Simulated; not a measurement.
**EuAl2Ge2**

The computed numbers are results of PBE, scalar-relativistic (collinear spin) in a plane-wave PAW code at 420 eV, Γ-centred 8×8×4 mesh, 0.05 eV Gaussian smearing; PAW files: the program's generated set soft_2.

```yaml
crystal:
  lattice:
    - [4.25785, 0.00000, 0.00000]
    - [-2.12892, 3.68741, 0.00000]
    - [0.00000, 0.00000, 7.11765]
  atoms:
    - { symbol: Eu, position: [0.00000, 0.00000, 0.00000] }
    - { symbol: Al, position: [0.33333, 0.66667, 0.63182] }
    - { symbol: Al, position: [0.66667, 0.33333, 0.36818] }
    - { symbol: Ge, position: [0.33333, 0.66667, 0.26286] }
    - { symbol: Ge, position: [0.66667, 0.33333, 0.73714] }
```

The chain of runs began from a measured cell (COD), expanded in volume.

Magnetic state: ferromagnetic, site spin moments Eu 6.71 μB.

The run above is the reference. The same cell was run again with other input settings; several of them aren't fit for production, so the rows show the settings' effect and aren't properties of the material.

| keys changed | outcome | ΔE (meV/atom) | P (GPa) | gap on the mesh (eV) | cell moment (μB) | largest force component (eV/Å) | SCF iterations | rough core-seconds | new warnings |
| --- | --- | --- | --- | --- | --- | --- | --- | --- | --- |
| none (reference) | converged | 0.0 | 0.0 | metal | 6.86 | 0.005 | – | – | – |
| scf.occupations.width: 0.05 → 0.3; scf.initial_density.chi_scale: 0.3 | converged | 0.0 | 0.0 | metal | 6.83 | 0.014 | 13 | 30 | – |
| accuracy: "high" | converged | 0.0 | 0.0 | metal | 6.86 | 0.005 | 16 | 30 | – |
| basis.xc_grid: 1 | converged | 0.0 | 0.0 | metal | 6.86 | 0.005 | 14 | 26 | – |

These changes also left energy (to 0.1 meV/atom), pressure, gap, moment and forces as in the reference: scf.convergence.dr2_threshold: 1e-09; crystal.symmetry: {"detect": false} | scf.algorithm: "direct_min"; scf.convergence.dr2_threshold: 1e-05 | crystal.symmetry: {"detect": false}.

ΔE is the energy with the smearing extrapolated to zero. It is left out where the change alters the Hamiltonian or the spin treatment. The varied runs start from atomic densities (corrected by the program's trained start where that serves), with the default search for lower states unless a row changes it, while the reference went on from a saved state, so a magnet may end in another state whatever the setting.

**Question.** What happens with these changes: scf.n_extra_bands: 2; basis.xc_grid: 4?

**Answer.** outcome refused, SCF iterations 0, rough core-seconds 0.1. Message: inconsistent input (scf.n_extra_bands): n_bands = 28 cannot host the net starting moment |Σ_I m_I| = 7.0000 μB: with N_el = 51 the majority spin channel must hold (N_el + |M|)/2 = 29.0000 electrons at no more than one per band — at least 29 bands (28 bands cap the reachable moment at 2·n_bands − N_el = 5.0000 μB); …

**Question.** What happens with these changes: hamiltonian.pseudopotentials: {"kind": "nc"}; hamiltonian.hubbard: {"sites": [{"species": "Eu", "l": "f", "u_eff": 3.0}], "double_counting": "fll"}; scf.occupations.method: "gaussian" → "methfessel_paxton"; scf.occupations.width: 0.05 → 0.01?

**Answer.** outcome refused, SCF iterations 0, rough core-seconds 0.1.

1 further run (cut off, refused for memory, with changed atoms or starts, or in doubt) is left out.

Of the reference: Without a U the 4f levels of Eu lie too near the Fermi level, so their share of the states there, and what hangs on it, is overstated. Scalar-relativistic only: spin–orbit splittings of the heavy atoms' levels are missing. The run wasn't fully tested for a lower electronic state. Site moments are of spin, integrated over atomic spheres.

Hardware used for the timed runs behind this: 4 threads of Arm Neoverse V2. The machines were shared with other jobs. The program was a development build.
